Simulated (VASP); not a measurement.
Set up this calculation in VASP 6.6.1, as the native input.

| Quantity | Value |
| --- | --- |
| Task | core levels |
| Functional | PBE |
| Potentials or basis | VASP PAW PBE potentials, release 64 (Cu, Cl) |
| Cutoff | 520 eV |
| k mesh | 8 × 8 × 8 |
| Occupations | gaussian, width 0.02 eV |
| Spin | no spin polarisation |
| Further INCAR settings | ALGO = Normal; EDIFF = 1e-07 |

The structure of CuCl2 lies in POSCAR:

```
CuCl2
1.0
   -2.2548590000      2.2548590000      6.8599030000
    2.2548590000     -2.2548590000      6.8599030000
    2.2548590000      2.2548590000     -6.8599030000
Cu Cl
1 2
Direct
    0.0000000000      0.0000000000      0.0000000000
    0.0000000000      0.5000000000      0.5000000000
    0.5000000000      0.0000000000      0.5000000000
```

Measurements of this composition are mostly on another form, of space group No. 12.

These files were run (other wordings do the same):

INCAR

```
SYSTEM = CuCl2
PREC     = Accurate       ! precision mode
ENCUT    = 520            ! plane-wave cutoff, eV
EDIFF    = 1E-7           ! SCF threshold, eV
ISMEAR   = 0              ! smearing method
SIGMA    = 0.02           ! smearing width, eV
LREAL    = .FALSE.        ! projectors in reciprocal space
LASPH    = .TRUE.         ! aspherical terms in the spheres
NELM     = 100            ! most SCF steps
ALGO     = Normal         ! electronic algorithm
ISIF     = 2              ! what is computed and relaxed
LWAVE    = .FALSE.        ! write WAVECAR
LCHARG   = .FALSE.        ! write CHGCAR
GGA      = PE             ! functional
ICORELEVEL= 1
```

KPOINTS

```
regular mesh
0
G
  8 8 8
  0 0 0
```

Potentials or basis: VASP PAW PBE potentials, release 64 (Cu, Cl).

The run is started by

```sh
$ cat potpaw_PBE.64/Cu/POTCAR potpaw_PBE.64/Cl/POTCAR > POTCAR
$ mpirun -np 1 vasp_std > vasp.out
```

Results of the run:

```yaml
Pressure: 0.3 GPa
Band_gap_on_the_k_mesh: none (metal or under the smearing width)
```

Caveat: an odd number of electrons without spin polarisation forces a metal; a magnetic or distorted state may lie lower; the run has no spin polarisation; semilocal functionals often make such compounds metallic where correlation or magnetic order opens a gap, which also shifts bond lengths.

Wall time 5.7 min on 1 thread of Intel(R) Xeon(R) Platinum 8259CL CPU @ 2.50GHz (Skylake/Cascade Lake) (shared host), peak memory 0.49 GiB.
